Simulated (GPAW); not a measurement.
RbAu:

```xyz
2
Lattice="4.0980 0.0000 0.0000 0.0000 4.0980 0.0000 0.0000 0.0000 4.0980" Properties=species:S:1:pos:R:3 pbc="T T T"
Au    0.0000    0.0000    0.0000
Rb    2.0490    2.0490    2.0490
```

Base run:

| Quantity | Value |
| --- | --- |
| Program | GPAW 26.7.0 |
| Functional | PBEsol |
| Potentials or basis | PAW data sets generated in the run's folder for this functional |
| Cutoff | 600 eV |
| Basis | pw |
| k mesh | 7 × 7 × 7 |
| Occupations | fermi-dirac, width 0.05 eV |
| Spin | no spin polarisation |

Its results: pressure -0.7 GPa.

Question: The run is repeated on the same cell with these changes: functional from PBEsol to LDA; potentials or basis from PAW data sets generated in the run's folder for this functional to the program's PAW data sets (release 1.2.1) made for this functional. What comes out?

Answer: Pressure -2.2 GPa.

Caveats: with these Cu and Au data sets, volumes or pressures lay over 1.5 % or 2 GPa off other programs in two to four cells of ten.

Wall times with 2 atoms in the input: PBEsol single point, 21 s; LDA band structure, 51 s. They ran on one thread of Arm Neoverse V1. This isn't a like-for-like benchmark. The hosts were shared, so the times are rough.
